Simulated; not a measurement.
CrAgS2, several self-consistent solutions

```yaml
crystal:
  lattice:
    - [3.49740, 2.01922, 13.65400]
    - [-1.74870, 1.00961, 6.82700]
    - [0.00000, -2.01922, 6.82700]
  atoms:
    - { symbol: Cr, position: [0.00000, 0.00000, 0.00000] }
    - { symbol: Ag, position: [0.07800, 0.15600, 0.15600] }
    - { symbol: S, position: [0.13565, 0.27130, 0.27130] }
    - { symbol: S, position: [0.36705, 0.73410, 0.73410] }
    - { symbol: Cr, position: [0.50000, 0.00000, 0.00000] }
    - { symbol: Ag, position: [0.57800, 0.15600, 0.15600] }
    - { symbol: S, position: [0.63565, 0.27130, 0.27130] }
    - { symbol: S, position: [0.86705, 0.73410, 0.73410] }
```

All energies were calculated with an electronic-structure code (PBE; 420 eV; 4×7×7 Γ-centred mesh; fermi-dirac occupations of width 0.050 eV). The atoms are fixed and numbered as listed; spin is collinear, without spin-orbit coupling.

Different starts of the self-consistent cycle ended in different solutions. Their moments in μB:

```json
{"state": "A", "Cr1": "2.56", "Cr5": "-2.56", "other atoms together": "0.00", "size of the net moment a cell": "0.00"}
{"state": "B", "Cr1": "2.66", "Cr5": "2.66", "other atoms together": "-0.13", "size of the net moment a cell": "6.00"}
{"state": "C", "Cr1": "0.00", "Cr5": "0.00", "other atoms together": "0.00", "size of the net moment a cell": "0.00"}
```

Site moments are taken in small spheres that don't touch (radius about 0.4 of the atom's shortest bond), so those of the magnetic atoms read low, and they needn't add up to the net moment. State C was run without spin polarisation.

**Question.** What is the order in energy at zero smearing?

**Answer.** State A (antiparallel, compensated) comes first by a margin too small to trust; B (parallel moments) lies 1.1 meV above it, C (without moments) lies 294 meV above it, all counted an atom of the cell. The two lowest differ by only 4.2 meV for each atom with a column above, which mesh or functional could overturn.

**Question.** How much does the cell gain by forming moments?

**Answer.** 294 meV an atom of the cell, or 1176 meV for each Cr atom, against state C, which has none. A run without spin would miss this and give wrong energies and forces. That state isn't the paramagnet, which keeps its moments, so this is no ordering energy.

The cell is that of a Crystallography Open Database entry, unchanged but doubled along one cell vector so that moments can oppose. Note on the entry: the entry's cell lengths or inner coordinates differ somewhat from later room-temperature determinations.

Caveats: only orders that fit this cell and collinear spins were tried, so the true order may need a larger cell or canted moments; atoms and cell are not relaxed, and each state would relax in its own way; semilocal functionals without U often misplace the states of 3d oxides, halides and chalcogenides; the k mesh is coarse, so differences of a few meV are uncertain where a state is a metal; one start a pattern, so a lower state of the same pattern may exist; the nearest magnetic atoms form triangles, which frustrates antiparallel coupling, so the true order may be non-collinear or need another cell.
